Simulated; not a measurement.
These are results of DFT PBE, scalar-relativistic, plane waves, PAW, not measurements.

Cutoff 420 eV; k points 18×18×6 on the computed 4-atom cell (Γ-centred); Gaussian smearing, width 0.10 eV; no spin polarisation.

Structure with the computed forces (eV/Å) in the last three columns:

```xyz
4
Lattice="2.8929 0.0000 0.0000 -1.4464 2.5053 0.0000 0.0000 0.0000 9.1165" Properties=species:S:1:pos:R:3:forces:R:3 pbc="T T T" pressure_GPa=3.76
Zn    0.0000    1.6702    0.0000    0.0000    0.0000    0.0000
Zn    1.4464    0.8351    6.7705    0.0000    0.0000    1.0840
Zn    1.4464    0.8351    2.3460    0.0000    0.0000   -1.0840
Cd    0.0000    1.6702    4.5582    0.0000    0.0000    0.0000
```

Stress tensor (GPa, compression positive):

```
3.44 0.00 0.00
0.00 3.44 0.00
0.00 0.00 4.40
```

Timing: the PBE single point behind this (4 atoms in its input) took 19 s on one thread (processor not recorded). The program was a development build.
